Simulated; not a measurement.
**Calculated O-17 NMR of the central transition for BPO4**

Cell: a Materials Project structure (computed, not necessarily an observed phase), taken as it stands.

Space group P3_121 (No. 152); a = 4.4610, c = 9.9120 Å, γ = 120.00°.

| site | Wyckoff | site symmetry | x | y | z |
| --- | --- | --- | --- | --- | --- |
| B | 3a | .2. | 0.4656 | 0.0000 | 0.3333 |
| P | 3b | .2. | 0.4648 | 0.0000 | 0.8333 |
| O7 | 6c | 1 | 0.7285 | 0.1355 | 0.7189 |
| O8 | 6c | 1 | 0.2820 | 0.4054 | 0.1098 |

One atom of each set is listed.

All values are calculated (DFT, PBE, plane waves and PAW, scalar-relativistic, 420 eV cutoff, Γ-centred 5×5×2 k-points, Fermi–Dirac smearing 0.02 eV), not measured.

O-17 has I = 5/2 and Q = -25.58 mb (Pyykkö 2018); at 21.1 T its Larmor frequency is ν₀ = 121.8 MHz. Only the quadrupole interaction is simulated: positions count from each site's isotropic chemical shift, and J coupling is left out, as are shift anisotropy and dipolar coupling, which fast spinning averages.

Problem. Simulate the second-order pattern (fast magic-angle spinning, Gaussian broadening 0.2 kHz) of site O8 (1 B at 1.46 Å, 1 P at 1.52 Å, angle 139°).

Solution. The calculation gives C_Q = -8.05 MHz and η = 0.27, so ν_Q = 1.21 MHz and the centre of gravity lies at -26.9 ppm (-3.27 kHz).

(offset (kHz), height): (-8.479, 0), (-8.265, 0), (-8.050, 4), (-7.836, 7), (-7.622, 7), (-7.408, 7), (-7.193, 8), (-6.979, 8), (-6.765, 8), (-6.550, 8), (-6.336, 8), (-6.122, 9), (-5.907, 10), (-5.693, 24), (-5.479, 38), (-5.265, 43), (-5.050, 49), (-4.836, 64), (-4.622, 93), (-4.407, 76), (-4.193, 63), (-3.979, 58), (-3.764, 56), (-3.550, 54), (-3.336, 54), (-3.122, 54), (-2.907, 56), (-2.693, 58), (-2.479, 62), (-2.264, 68), (-2.050, 81), (-1.836, 100), (-1.621, 80), (-1.407, 66), (-1.193, 59), (-0.979, 54), (-0.764, 47), (-0.550, 15), (-0.336, 0), (-0.121, 0)

At O8 V_zz runs parallel to the line that joins its two neighbours (within 4°).

At this cell the PBE pressure is 10 GPa, so with PBE the cell would grow if it were relaxed. The entry's cell may itself be off. The largest force is 0.7 eV/Å, so the atoms aren't at the calculated equilibrium and relaxing them would move these values.

The run behind this (18 atoms in its input) needed 37 s of wall time on one thread of Arm Neoverse N1. Launch command: `dft run input.yaml --threads 1 --pin off --max-ram 2560MiB --backend cpu --events-out ev --progress --plain --runs-dir out`. The host was shared, so the time is rough. The program was a development build.
